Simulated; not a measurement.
**Review of an SCF result for NiCl$_{2}$**

The cell (6 atoms) is NiCl$_{2}$ in the coordinates of a database entry, unrelaxed (space group C2/m, primitive cell doubled). Forces or pressure are large there, so the entry is far from the computed equilibrium and may be faulty or of a sample under other conditions. Source: COD entry 5910127; the sample's temperature and pressure aren't taken into account, and it need not be the stable phase.

Level of theory: DFT, PBE, PAW, plane waves, scalar-relativistic.

```yaml
crystal:
  lattice:
    - [6.08072356, -3.54352883, 0.0]
    - [3.04036178, 1.77176442, 0.0]
    - [-2.03642156, 0.0, 5.78185684]
  atoms:
    - { symbol: Ni, position: [0.0, 0.0, 0.0], spin: 2.0 }
    - { symbol: Ni, position: [0.5, 0.0, 0.0], spin: -2.0 }
    - { symbol: Cl, position: [0.125, 0.25, 0.75] }
    - { symbol: Cl, position: [0.625, 0.25, 0.75] }
    - { symbol: Cl, position: [0.375, 0.75, 0.25] }
    - { symbol: Cl, position: [0.875, 0.75, 0.25] }
magnetization:
  spin_polarized: true
hamiltonian:
  xc: pbe
  pseudopotentials: { kind: paw }
basis:
  ecutwfc: 420
kpoints:
  mp_grid: { grid: [4, 7, 4] }
scf:
  occupations: { method: fermi_dirac, width: 0.1 }
  lower_state_search: "off"
output:
  forces: true
  stress: true
```

Wall time and machine: 13 s on 2 threads of Arm Neoverse V2, with other jobs on the host, peak memory 0.63 GiB.

The end of the output:

```
SCF converged after 11 iterations
Magnetization: 0.0000 μB (32.0000 up, 32.0000 down)
Absolute magnetization: 3.7095 μB (∫|ρ↑−ρ↓|, with the PAW one-centre terms)
Spin contamination: 1.9848 ħ² per cell (⟨S²⟩ above its minimum at these occupations)
Per-site moments (μB) at R_I (Å): [(1.5043, 1.0277), (-1.5043, 1.0277), (0.0680, 1.0277), (-0.0680, 1.0277), (-0.0680, 1.0277), (0.0680, 1.0277)]
Free energy (F): -16000.784922 eV
Harris-Foulkes:  -16000.784922 eV  (|F-HF|=3.26e-7)
Internal energy: -16000.780940 eV  (E = F + TS)
E sigma→0 (E₀):  -16000.782931 eV
Entropy (-TS):   -0.003982 eV (-0.664 meV/atom)
Fermi energy:    5.265112 eV
--- Forces (eV/Å), atoms counted from 1 ---
  atom   1  Ni     0.00000000     0.00000000     0.00000000
  atom   2  Ni     0.00000000     0.00000000     0.00000000
  atom   3  Cl    -0.00674136     0.00341493     1.14361779
  atom   4  Cl    -0.00674136     0.00341493     1.14361779
  atom   5  Cl     0.00674136    -0.00341493    -1.14361779
  atom   6  Cl     0.00674136    -0.00341493    -1.14361779
--- Stress (GPa, compression-positive) ---
       -3.451824       0.020949       0.087753
        0.020950      -3.981558      -0.030230
        0.087768      -0.030238      -5.627203
  P = ⅓ Tr σ = -4.3535 GPa (-43.535 kbar)
```

A semilocal functional without U tends to delocalise d and f electrons, and can give a metal where the real compound is an insulator. Gaps of semilocal functionals run low against measured ones.

Site moments are taken inside atomic spheres and don't add up to the total.

Problem. The run converged. Is this the lowest state of the cell, and if not, what lies lower and how is it reached?

Solution. No. A state 5.1 meV/atom (0.031 eV per cell) lower exists in this cell: ferromagnetic, site moments Ni1 1.51, Ni2 1.51, Cl3 0.21, Cl4 0.21, Cl5 0.21, Cl6 0.21 μB, total 4.00 μB per cell, a gap of 1.10 eV on the k-mesh. It was reached from: parallel moments, default search for lower states [Ni1 2.00, Ni2 2.00 μB]; the moments in brackets, standard search for lower states [Ni1 0.40, Ni2 0.40 μB]. The wrong state matters: forces differ by up to 0.03 eV/Å (largest force 1.18 there, 1.14 eV/Å here). This multiple of the primitive cell fits some opposed orders; other multiples fit others. Only collinear orders within this cell were tried; the true ground state may need a larger cell.
